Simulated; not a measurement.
**LuH₂, relaxed from a ThH2-type start to space group Fm-3m (read at 0.02 Å)**

**What was measured.** A cell as deposited of cubic LuH2 (space group Fm-3m), temperature not stated, from the Crystallography Open Database (1963), has a = 5.033 Å and 10.62 Å³/atom.

Computed with an electronic-structure code (plane waves, PAW, 420 eV cutoff): PBE, scalar-relativistic, no spin polarisation, 14×14×14 k-mesh, Gaussian smearing of 0.05 eV; PAW files: the program's generated set soft_2.

```
Lu H
1.0
    -1.77463    1.77463    2.50971
     1.77463   -1.77463    2.50971
     1.77463    1.77463   -2.50971
Lu H
1 2
Direct
  0.00000 0.00000 0.00000
  0.75000 0.25000 0.50000
  0.25000 0.75000 0.50000
```

The start was a prototype's sites filled with these elements; the Crystallography Open Database holds the compound in this structure.

The cell above was scaled in volume, its shape and atoms being fixed by the lattice's symmetry. Energies are counted from the cell above.

The cell is relaxed to zero pressure at this level.

| V (Å³/atom) | ΔE (meV/atom) | P from the stress (GPa) |
| --- | --- | --- |
| 9.959 | 10.03 | 5.78 |
| 10.117 | 5.19 | 4.05 |
| 10.328 | 1.26 | 1.94 |
| 10.538 | 0.00 | 0.02 |
| 10.749 | 1.14 | -1.73 |
| 10.960 | 4.47 | -3.31 |
| 11.276 | 13.13 | -5.42 |
| 11.592 | 25.67 | -7.24 |

Question: Do the energies and the pressures agree? Compare −ΔE/ΔV between neighbouring points (1 meV/Å³ = 0.1602 GPa) with the mean of their pressures.

Answer: 
```tsv
interval (Å³/atom)	−ΔE/ΔV (GPa)	mean P (GPa)
9.96 to 10.12	4.9	4.9
10.12 to 10.33	3.0	3.0
10.33 to 10.54	1.0	1.0
10.54 to 10.75	-0.9	-0.9
10.75 to 10.96	-2.5	-2.5
10.96 to 11.28	-4.4	-4.4
11.28 to 11.59	-6.4	-6.3
```
They differ by 0.03 GPa at most.

Question: What do the two routes give for V0, B0 and B0′?

Answer: A third-order Birch–Murnaghan fit of the energies: V0 = 10.54 Å³/atom, B0 = 91 GPa, B0′ = 3.8. A polynomial of P in ln V, with B = −dP/d ln V at P = 0: V0 = 10.54 Å³/atom, B0 = 91 GPa, B0′ = 3.8.

B0·V0 = 91.4 GPa × 10.54 Å³ = 6.01 eV/atom sets the scale: near the minimum ΔE ≈ ½ B0 V0 x², with x = V/V0 − 1, and a pressure of 0.9 GPa squeezes the volume by about 1 %. At the ends of the curve: x = −5.5 % predicts 9.2 meV/atom and the run gives 10.0; x = +10.0 % predicts 29.9 meV/atom and the run gives 25.7. The curve is steeper than the parabola on the compressed side and flatter on the expanded side: the bulk modulus rises with pressure.

**Comparison.** The computed cell (5.019 Å, 10.54 Å³/atom) differs from the database's by −0.8 % in volume, about −0.3 % in length. PBE more often overestimates volumes; a smaller cell is partly the thermal expansion and zero-point motion that the static lattice lacks, roughly 1.3 to 3.2 % in volume at 300 K (room temperature assumed) by Grüneisen's rule, γ·3k_BT/(B0·V0) with γ of 1 to 2.5.

For elements this heavy, spin–orbit coupling would shift levels and gaps; it isn't included here. The cell is a metal with an odd number of electrons, and spin polarisation wasn't tried.

Run times: 8 of the runs behind this (PBE single point; inputs of 3 atoms) needed 1.9 to 15 s of wall time each (median 2.1 s), on 2 threads of Arm Neoverse V1. Launch command: `dft run input.yaml --threads 2 --pin off --max-ram 2662MiB --backend cpu --events-out ev --progress --plain --runs-dir out`. The hosts were shared with other jobs. The program was a development build.
